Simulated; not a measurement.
**HfRh$_{3}$: frozen-core PAW against all-electron methods**

```
CELL_PARAMETERS angstrom
3.91422 0.00000 0.00000
0.00000 3.91422 0.00000
0.00000 0.00000 3.91422
ATOMIC_POSITIONS crystal
Hf 0.00000 0.00000 0.00000
Rh 0.50000 0.00000 0.50000
Rh 0.00000 0.50000 0.50000
Rh 0.50000 0.50000 0.00000
```

Atom numbers follow the list: Hf1, Rh2, Rh3, Rh4.

Structure from Materials Project entry mp-1027 (possibly hypothetical), not relaxed further.

Spin polarisation is left out, and whether a magnetic state lies lower isn't shown here.

No spin–orbit coupling, which matters for the heavy atoms here.

All numbers are computed: DFT, r2SCAN, PAW with the program's default frozen-core files, scalar-relativistic; DFT, r2SCAN, all-electron PAW with datasets made for the crystal, scalar-relativistic; DFT, r2SCAN, all-electron LAPW, scalar-relativistic.

For PAW: a Γ-centred 9×9×9 k mesh, Fermi–Dirac smearing of 0.05 eV, cutoff 500 eV, no spin polarisation; the PAW files were made with PBE, and the program remakes their frozen cores for this functional. The crystal-made all-electron datasets (AE datasets) take a cutoff of 400 eV at this cell. LAPW targets a basis error of 1 meV/atom. The runs share mesh, smearing and spin set-up. Plane-wave (PAW) pressures include the program's estimate of the Pulay term.

Stress and pressure are positive in compression.

No spin–orbit coupling: at heavy atoms the gradients can be off by tens of per cent for that reason.

In a metal, gradients converge slowly with the k mesh: the values move by tens of per cent from one mesh to another, at times in sign, so only the comparison on one mesh counts.

Levels count from the Fermi level.

```json
{"quantity": "pressure (GPa)", "PAW": "0.24", "AE datasets": "0.27", "LAPW": "0.27"}
{"quantity": "highest filled level at M (eV)", "PAW": "-0.718", "AE datasets": "-0.718", "LAPW": "-0.718"}
{"quantity": "lowest empty level at M (eV)", "PAW": "2.886", "AE datasets": "2.884", "LAPW": "2.884"}
{"quantity": "highest filled level at X (eV)", "PAW": "-0.080", "AE datasets": "-0.078", "LAPW": "-0.078"}
{"quantity": "lowest empty level at X (eV)", "PAW": "1.197", "AE datasets": "1.198", "LAPW": "1.198"}
{"quantity": "highest filled level at Γ (eV)", "PAW": "-0.344", "AE datasets": "-0.342", "LAPW": "-0.342"}
{"quantity": "lowest empty level at Γ (eV)", "PAW": "0.654", "AE datasets": "0.657", "LAPW": "0.656"}
{"quantity": "field gradient Vzz at Rh2 (10²¹ V/m²)", "PAW": "-4.18", "AE datasets": "-4.41", "LAPW": "–"}
```

PAW's pressure differs from the LAPW value by -0.03 GPa.

Cost: 3 timed runs behind this (inputs of 4 atoms) took 34 s to 1.9 min of wall time each, on one thread (processor not recorded). The program was a development build.
